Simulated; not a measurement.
**Relaxing Ca8MgO8**

Theory: DFT PBE, scalar-relativistic, plane waves, PAW. Settings: 420 eV cutoff, 2×2×2 k-mesh, Gaussian smearing of 0.02 eV, no spin polarisation.

What was changed: Mg interstitial, charge +2, atoms relaxed.

In a supercell of 17 atoms the defect feels its periodic images.

Spin polarisation was left out.

Command:

```bash
dft run input.yaml --threads 4 --pin off --max-ram 8192MiB --backend cpu --events-out ev --progress --plain --runs-dir out
```

Input:

```yaml
crystal:
  lattice:
    - [0.0, 4.8307861639, -4.8307861639]
    - [-4.8307861639, 0.0, -4.8307861639]
    - [-4.8307861639, 4.8307861639, 0.0]
  atoms:
    - { symbol: Ca, position: [0.5, 0.0, 0.5] }
    - { symbol: Ca, position: [0.0, 1.0, 0.5] }
    - { symbol: Ca, position: [0.5, 0.5, 0.5] }
    - { symbol: Ca, position: [0.0, 0.5, 0.5] }
    - { symbol: Ca, position: [0.5, 0.0, 0.0] }
    - { symbol: Ca, position: [0.0, 1.0, 0.0] }
    - { symbol: Ca, position: [0.5, 0.5, 0.0] }
    - { symbol: Ca, position: [0.0, 0.5, 0.0] }
    - { symbol: O, position: [0.75, 0.75, 0.25] }
    - { symbol: O, position: [0.25, 0.75, 0.25] }
    - { symbol: O, position: [0.75, 0.25, 0.25] }
    - { symbol: O, position: [0.25, 0.25, 0.25] }
    - { symbol: O, position: [0.75, 0.75, 0.75] }
    - { symbol: O, position: [0.25, 0.75, 0.75] }
    - { symbol: O, position: [0.75, 0.25, 0.75] }
    - { symbol: O, position: [0.25, 0.25, 0.75] }
    - { symbol: Mg, position: [0.1268888041, 0.6327336508, 0.1370201989] }
total_charge: 2
basis:
  ecutwfc: 420
  xc_grid: 2
kpoints:
  mp_grid: { grid: [2, 2, 2], shift: [0.0, 0.0, 0.0] }
hamiltonian:
  xc: pbe
scf:
  occupations: { method: gaussian, width: 0.02 }
output:
  forces: true
  stress: false
  eigenvalues: true
  write_density: true
  write_potential: true
  elf: true
  volumetric_format: npy
relax:
  adjacent_minimum: "off"
  f_tol: 0.02
  max_steps: 60
```

F is the free energy.

Steps:

```
step F − F(1) (eV) largest force component (eV/Å)
   1         0.0000                           5.162
   2        -4.0170                           1.377
   3        -4.4780                           0.561
   4        -4.5501                           0.035
   5        -4.5507                           0.005
```

Relaxed structure:

```xyz
17
Lattice="0.0000 4.8308 -4.8308 -4.8308 0.0000 -4.8308 -4.8308 4.8308 0.0000" Properties=species:S:1:pos:R:3 pbc="T T T"
Ca   -2.4300    4.8437   -2.4271
Ca   -7.2608    2.4103   -4.8244
Ca   -4.8273    4.8437   -4.8244
Ca   -4.9864    2.5693   -2.2681
Ca    0.0035    2.4103   -2.4271
Ca   -4.9864   -0.1461   -4.9835
Ca   -2.2709    2.5694   -4.9835
Ca   -2.2710   -0.1461   -2.2681
O    -4.7588    4.9124   -7.3266
O    -4.7588    2.3418   -4.7559
O    -2.4226    4.8363   -4.8320
O    -2.4987    2.3418   -2.4958
O    -7.2534    7.2486   -7.2505
O    -7.3294    4.9124   -4.7559
O    -4.8348    7.2486   -4.8319
O    -4.8349    4.8363   -2.4197
Mg   -3.6288    1.2117   -3.6259
```

The run converged. It took 5.2 s on 4 threads of AMD EPYC 9R45 96-Core Processor (Zen 5), with other jobs on the host, peak memory 0.78 GiB.